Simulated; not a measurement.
# AsH₃ on several surfaces: where does it stick?

Plane-wave DFT, PBE+D3(BJ), scalar-relativistic PAW potentials, cutoff 420 eV, no spin-orbit coupling; no spin polarisation. One AsH₃ on the relaxed slab of each surface, relaxed from 2 to 3 starts; the lowest end is kept. E_ads counts from the clean slab and the free molecule, negative is bound, no zero-point or thermal terms.

```csv
surface,area per molecule (Å²),slab thickness (Å)
"GaN (P6_3mc)(100), top plane GaN closed with OH",33,6.5
"Nb (Im-3m)(110), top plane Nb",30,4.6
"C (Fd-3m)(110), top plane C",36,6.3
"AgCl (Fm-3m)(110), top plane AgCl",43,5.8
```

Question: Order the surfaces by binding, and say what becomes of the molecule.

Answer:
```csv
surface,E_ads (eV),ends as,lowest atom over the slab (Å)
"Nb (Im-3m)(110), top plane Nb",-5.32,As + H + H + H,0.85
"C (Fd-3m)(110), top plane C",-2.17,AsH₂ + H,0.85
"AgCl (Fm-3m)(110), top plane AgCl",-0.86,one piece,1.36
"GaN (P6_3mc)(100), top plane GaN closed with OH",-0.37,one piece,1.11
```

Question: What does that mean for selective growth or etching at 400 K?

Answer: Where it stays in one piece the residence time is τ = 10⁻¹³ s × exp(−E_ads/k_BT): AgCl (Fm-3m)(110), top plane AgCl 10^-2 s, GaN (P6_3mc)(100), top plane GaN closed with OH 10^-8 s. Where it came apart without a barrier in the relaxation, the energy is that of a reaction, and the way back is recombination. The spread of 4.95 eV between the strongest and the weakest surface is 144 k_BT, which favours Nb (Im-3m)(110), top plane Nb. Selectivity in a process also hangs on barriers, coverage, defects and the groups that really cover the surface; few starts were tried, so lower ends can exist.

The ideal cut has dangling bonds and almost no gap in C (Fd-3m)(110), top plane C; real faces reconstruct or are closed and bind more weakly. Slabs are thin, meshes coarse (errors of a tenth or two of an eV), and their faces ideal or simply closed, not reconstructed as in a reactor.

Cost: about 510 core-minutes for the runs cited, on Intel Xeon Processor @ 2.50GHz (Skylake/Cascade Lake), Arm Neoverse V2, Arm Neoverse V1 (shared hosts).